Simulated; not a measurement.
Runs of the program on Li3ClO. Symmetry: Pm-3m, No. 221, cubic system. Conventional cell: a = 3.908 Å, b = 3.908 Å, c = 3.908 Å, α = 90.00°, β = 90.00°, γ = 90.00°. Cl (site symmetry m-3m) is surrounded by 12 Li at 2.76 Å. O (site symmetry m-3m) has 6 Li at 1.95 Å as nearest neighbours. Around Li (site symmetry 4/mmm) lie 2 O at 1.95 Å. The cell comes from a database or a generator and needn't be the stable form of this composition.

| task | level | cutoff (eV) | basis error allowed | gap on the mesh (eV) | pressure (GPa) |
| --- | --- | --- | --- | --- | --- |
| band structure | r2SCAN | 265 | 0.002 eV/atom | 5.52 | -2.4 |
| band structure | LDA | 264 | 0.002 eV/atom | (a) | -5.4 |
| single point | PBEsol | 291 | 0.001 eV/atom | 4.63 | -2.7 |
| band structure | PBEsol | 265 | 0.002 eV/atom | 4.63 | -2.7 |

Alike in all rows: potentials or basis all-electron LAPW, scalar-relativistic; no spin polarisation; cell as given; k mesh 7 × 7 × 7; smearing fermi-dirac 0.05 eV.

Task: Fill in the values left out.

Result: (a) 4.60.

Caveats: an odd mesh through Γ misses points on the zone boundary, where band edges often lie (some runs).

Not every run made on this cell is shown here.

Wall time of the runs with 5 atoms in the input: LDA band structure, 2.1 s; PBEsol single point, 2.1 s; PBEsol band structure, 2.2 s; r2SCAN band structure, 2.8 s. They ran on 4 threads of Intel Xeon 6975P-C (Granite Rapids) or Intel Xeon Platinum 8488C (Sapphire Rapids). This isn't a like-for-like benchmark. The hosts were shared, so the times are rough. The program was a development build.
